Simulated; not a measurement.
Level of theory: DFT PBE, scalar-relativistic, plane waves, PAW. Settings: cutoff 420 eV, Γ-centred meshes no coarser than 0.19 Å⁻¹ for metals and 0.3 Å⁻¹ for insulators (2π included), Gaussian smearing.

Temperature and zero-point effects are left out. Larger cells and other orderings weren't all tried, so the list isn't exhaustive. No run is spin-polarised.

Order these relaxed structures of CaSe by energy, lowest first, with the energy over the lowest of them.
A.

```cif
data_structure
_symmetry_space_group_name_H-M 'Fm-3m'
_symmetry_Int_Tables_number 225
_cell_length_a 5.9582
_cell_length_b 5.9582
_cell_length_c 5.9582
_cell_angle_alpha 90.000
_cell_angle_beta 90.000
_cell_angle_gamma 90.000
_cell_volume 211.52
loop_
_atom_site_label
_atom_site_type_symbol
_atom_site_symmetry_multiplicity
_atom_site_Wyckoff_symbol
_atom_site_fract_x
_atom_site_fract_y
_atom_site_fract_z
_atom_site_occupancy
Ca1 Ca 4 a 0.00000 0.00000 0.00000 1
Se1 Se 4 b 0.50000 0.00000 0.00000 1
```

B.

```cif
data_structure
_symmetry_space_group_name_H-M 'P6_3/mmc'
_symmetry_Int_Tables_number 194
_cell_length_a 5.0272
_cell_length_b 5.0272
_cell_length_c 5.8959
_cell_angle_alpha 90.000
_cell_angle_beta 90.000
_cell_angle_gamma 120.000
_cell_volume 129.04
loop_
_atom_site_label
_atom_site_type_symbol
_atom_site_symmetry_multiplicity
_atom_site_Wyckoff_symbol
_atom_site_fract_x
_atom_site_fract_y
_atom_site_fract_z
_atom_site_occupancy
Ca1 Ca 2 d 0.33333 0.66667 0.75000 1
Se1 Se 2 c 0.33333 0.66667 0.25000 1
```

C.

```cif
data_structure
_symmetry_space_group_name_H-M 'Pm-3m'
_symmetry_Int_Tables_number 221
_cell_length_a 3.6502
_cell_length_b 3.6502
_cell_length_c 3.6502
_cell_angle_alpha 90.000
_cell_angle_beta 90.000
_cell_angle_gamma 90.000
_cell_volume 48.64
loop_
_atom_site_label
_atom_site_type_symbol
_atom_site_symmetry_multiplicity
_atom_site_Wyckoff_symbol
_atom_site_fract_x
_atom_site_fract_y
_atom_site_fract_z
_atom_site_occupancy
Ca1 Ca 1 a 0.00000 0.00000 0.00000 1
Se1 Se 1 b 0.50000 0.50000 0.50000 1
```

A (0 meV/atom), B (117 meV/atom), C (343 meV/atom).

Run times: 9 of the runs behind this (PBE cell relaxation) took 3.2 to 93 s of wall time each (median 6.7 s), on one thread of various AMD EPYC, Arm Neoverse and Intel Xeon processors (where recorded). Some hosts were shared with other jobs. The program was a development build.
